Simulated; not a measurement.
# Ti2InC: from the listed structure to its properties

Aim: for Ti2InC, relax cell and atoms.

Computed with an electronic-structure code (DFT PBE, scalar-relativistic, plane waves, PAW, unless a step's input says otherwise).

## Step 1: The structure to begin with

Symmetry: P6_3/mmc, No. 194, hexagonal system. Conventional cell: a = 3.136 Å, b = 3.136 Å, c = 14.131 Å, α = 90.00°, β = 90.00°, γ = 120.00°. Ti (site symmetry 3m) is surrounded by 3 C at 2.13 Å. Around In (site symmetry -6m2) lie 6 Ti at 3.02 Å and 6 In at 3.14 Å. C (site symmetry -3m) has 6 Ti at 2.13 Å as nearest neighbours.

Structure file:

```xyz
8
Lattice="3.1356 0.0000 0.0000 -1.5678 2.7155 0.0000 0.0000 0.0000 14.1305" Properties=species:S:1:pos:R:3 pbc="T T T"
Ti    1.5678    0.9052    8.1782
Ti    1.5678    0.9052   13.0176
Ti    0.0000    1.8103    1.1129
Ti    0.0000    1.8103    5.9523
In    1.5678    0.9052    3.5326
In    0.0000    1.8103   10.5979
C     0.0000    0.0000    7.0653
C     0.0000    0.0000    0.0000
```

Source of the structure: the Materials Project (structure only).

## Step 2: A first look at the start

Input file input.yaml:

```yaml
crystal:
  lattice:
    - [3.1355898063, 0.0, 0.0]
    - [-1.5677949031, 2.7155004281, 0.0]
    - [0.0, 0.0, 14.13051323]
  atoms:
    - { symbol: Ti, position: [0.66666667, 0.33333333, 0.57876047] }
    - { symbol: Ti, position: [0.66666667, 0.33333333, 0.92123953] }
    - { symbol: Ti, position: [0.33333333, 0.66666667, 0.07876047] }
    - { symbol: Ti, position: [0.33333333, 0.66666667, 0.42123953] }
    - { symbol: In, position: [0.66666667, 0.33333333, 0.25] }
    - { symbol: In, position: [0.33333333, 0.66666667, 0.75] }
    - { symbol: C, position: [0.0, 0.0, 0.5] }
    - { symbol: C, position: [0.0, 0.0, 0.0] }
basis:
  ecutwfc: 420
kpoints:
  mp_grid: { grid: [6, 6, 2] }
hamiltonian:
  xc: pbe
scf:
  occupations: { method: gaussian, width: 0.1 }
output:
  forces: true
  stress: true
  eigenvalues: true
```

Started as:

```
$ dft run input.yaml --threads 2 --pin off --max-ram 5120MiB --backend cpu --events-out ev --progress --plain --runs-dir out
```

What it wrote, cut to the lines that bear on the results:

```text
Warning: RAYON_NUM_THREADS=2 ignored (pool sized by the plan → 2); use --threads N
[...]
Pseudopotentials: kind: paw
Pseudopotential: Ti, paw, valence charge 12, recommended cutoff 420 eV (normal), Ti.paw
Pseudopotential: In, paw, valence charge 13, recommended cutoff 420 eV (normal), In.paw
Pseudopotential: C, paw, valence charge 4, recommended cutoff 420 eV (normal), C.paw
Functional definition: PBE
[...]
Crystal: 8 atoms, lattice volume = 120.317 Å³
Basis set: ecut = 420 eV, 2351 PW (Γ), exchange–correlation on 48×48×192 points (8 copies of the dense FFT grid, shifted against one another)
Bands: 50, of which v1, the nominal top of the filled ones, is band 41 counted from 1 (40 counted from 0)
Symmetry: 24 space group operations
Space group: P63/mmc (ITA 194), of the structure as read, at distance tolerance 4.9e-5 Å
k-points: 14 of 72
[...]
SCF iter   1: F=—  HF=-21701.764964 eV  |F-HF|=—  |Δ(HF+E_count)|=         —  Δρ=3.95e-3  dr2=6.43e-2  ethr=1.77e-3  ⟨swp⟩=5.9  Hψ=2710  notcnv=0
[...]
SCF iter   7: F=-21701.754247 eV  HF=-21701.754247 eV  |F-HF|=7.61e-9  |Δ(HF+E_count)|=   1.95e-8  Δρ=2.25e-6  dr2=1.10e-8  ethr=1.22e-10  ⟨swp⟩=9.4  Hψ=2580  notcnv=0
[...]
SCF converged after 7 iterations
Free energy (F): -21701.754247 eV
[...]
E sigma→0 (E₀):  -21701.743465 eV
Entropy (-TS):   -0.021563 eV (-2.695 meV/atom)
Fermi energy:    13.285132 eV
[...]
--- Forces (eV/Å), atoms counted from 1 ---
  atom   1  Ti    -0.00000000    -0.00000000     0.01401873
  atom   2  Ti    -0.00000000    -0.00000000    -0.01401873
  atom   3  Ti    -0.00000000     0.00000000     0.01401873
  atom   4  Ti     0.00000000     0.00000000    -0.01401873
  atom   5  In    -0.00000000    -0.00000000     0.00000000
  atom   6  In     0.00000000     0.00000000     0.00000000
  atom   7  C      0.00000000     0.00000000    -0.00000000
  atom   8  C      0.00000000     0.00000000     0.00000000
[...]
--- Stress (GPa, compression-positive) ---
        1.274786      -0.000000       0.000000
       -0.000000       1.274786       0.000000
        0.000000       0.000000       1.327213
  P = ⅓ Tr σ = 1.2923 GPa (12.923 kbar)
--- Band table (eV; the first three rows and the last of 14) ---
[...]
```

Wall time 5 s (2 threads of Intel Xeon at 2.70GHz, shared host); peak memory 0.48 GiB.

Read-out: pressure 1.3 GPa, largest force 0.01 eV/Å, gap on this mesh none (metal). The gap decides the next run's mesh: 15×15×4 points.

## Step 3: Relaxing cell and atoms

input.yaml: that of step 2 with these lines changed.

```diff
@@ -17,3 +17,3 @@
 kpoints:
-  mp_grid: { grid: [6, 6, 2] }
+  mp_grid: { grid: [15, 15, 4] }
 hamiltonian:
@@ -26 +26,10 @@
   eigenvalues: true
+  write_density: true
+  write_potential: true
+  elf: true
+  volumetric_format: npy
+relax:
+  adjacent_minimum: "off"
+  f_tol: 0.005
+  max_steps: 80
+  cell: { stress_tol: 0.05 }
```

Started as:

```
$ dft run input.yaml --threads 2 --pin off --max-ram 5120MiB --backend cpu --events-out ev --progress --plain --runs-dir out
```

What it wrote, cut to the lines that bear on the results:

```text
Warning: RAYON_NUM_THREADS=2 ignored (pool sized by the plan → 2); use --threads N
[...]
[... 5 set-up lines as earlier in the session ...]
[...]
Crystal: 8 atoms, lattice volume = 120.317 Å³
Basis set: ecut = 420 eV, 2351 PW (Γ), exchange–correlation on 48×48×192 points (8 copies of the dense FFT grid, shifted against one another)
Bands: 50, of which v1, the nominal top of the filled ones, is band 41 counted from 1 (40 counted from 0)
[... 2 set-up lines as earlier in the session ...]
k-points: 81 of 900
[...]
  F+E_penalty+E_count = -21701.74679050 eV   max|allowed force component| = 1.831e-3 eV/Å   (the final SCF, on the basis selected at the relaxed cell)
  cell:  # Å, volume = 121.6336 Å³
    - [3.1439345325072083, -2.8944337039163068e-11, 0.0]
    - [-1.5719672662285378, 2.7227271730008678, 0.0]
    - [0.0, 0.0, 14.209403939302268]
  atoms:
    - { symbol: Ti, position: [0.6666666666666667, 0.33333333333333337, 0.5780504522538892] }
    - { symbol: Ti, position: [0.6666666666666667, 0.33333333333333337, 0.9219495477461108] }
    - { symbol: Ti, position: [0.33333333333333337, 0.6666666666666667, 0.07805045225388912] }
    - { symbol: Ti, position: [0.33333333333333337, 0.6666666666666667, 0.4219495477461109] }
    - { symbol: In, position: [0.6666666666666667, 0.33333333333333337, 0.25] }
    - { symbol: In, position: [0.33333333333333337, 0.6666666666666667, 0.75] }
    - { symbol: C, position: [-9.884214942886027e-35, 4.728238239020931e-35, 0.5] }
    - { symbol: C, position: [-1.1224640454855985e-34, -1.1932537347033189e-45, -1.546543263040492e-20] }
```

Wall time 2.6 min (2 threads of Intel Xeon at 2.70GHz, shared host); peak memory 0.72 GiB.

Step by step:

```csv
step,E - E(step 1) (eV/cell),largest force component (eV/Å),pressure (GPa),volume (Å³)
1,0.0000,0.1108,1.16,120.32
2,0.0034,0.1816,-0.89,122.96
3,-0.0062,0.0034,0.06,121.59
4,-0.0062,0.0019,0.01,121.63
5,-0.0071,0.0018,0.02,121.63
```

Step 1 is the start. Step 5 repeats the geometry before it on a plane-wave basis chosen anew for that cell, so its energy need not be comparable with the rows above. Step 2 was tried and not accepted.

|  | before | after | change |
| --- | --- | --- | --- |
| a (Å) | 3.136 | 3.144 | +0.3 % |
| b (Å) | 3.136 | 3.144 | +0.3 % |
| c (Å) | 14.131 | 14.209 | +0.6 % |
| volume (Å³/atom) | 15.04 | 15.20 | +1.1 % |
| shortest distance (Å) | 2.125 | 2.127 | +0.1 % |
| space group (0.01 Å) | P6_3/mmc | P6_3/mmc | same |

Forces and stress were held to the start's 24 operations: a distortion of lower symmetry was not tested.

Density in a lattice plane of the grid's cell (edges 3.14 and 14.21 Å, at 0.333 of the third edge), which holds Ti and In.

Ten even steps from ' ' (0.13 e/Å³) to '@' (12.12 e/Å³):
```
      ::++::
      ::**::
            
            
            
            
            
      ::**::
      ::++::
            
            
            
            
        ..  
      --@@--
        ..  
            
            
            
            
```
Columns run along the first of these edges and rows up along the second, over one cell in 6 and 20 even steps from the bottom left corner. Atoms in the plane (fractional): Ti at (0.67, 0.58), Ti at (0.67, 0.92), In at (0.67, 0.25).

ELF in the same plane.

Ten even steps from '0' (0.00) to '9' (0.71):
```
272777
131948
464111
434444
333454
434444
464111
131948
272777
898212
232354
121363
424787
444323
333101
444323
424787
121363
232354
898212
```
Columns run along the first of these edges and rows up along the second, over one cell in 6 and 20 even steps from the bottom left corner. Atoms in the plane (fractional): Ti at (0.67, 0.58), Ti at (0.67, 0.92), In at (0.67, 0.25).

Both are smooth fields of the valence electrons: close to the nuclei they are not physical.

Maxima of ELF outside the ion cores: 0.80 in the shell around C, 0.7 Å from C; 0.65 beside In, off the lines to its neighbours, 1.6 Å from In.

## Step 4: What came out

```
                                                               quantity                                                                        value
                                                           relaxed cell  a = 3.144 Å, b = 3.144 Å, c = 14.209 Å, α = 90.00°, β = 90.00°, γ = 120.00°
                                                   space group (0.01 Å)                                                           P6_3/mmc (No. 194)
                                                                 volume                                                                15.20 Å³/atom
formation energy (elements from runs with the same settings, not shown)                                                                -0.69 eV/atom
```

In words: Relaxation raised the volume by 1.1 %.
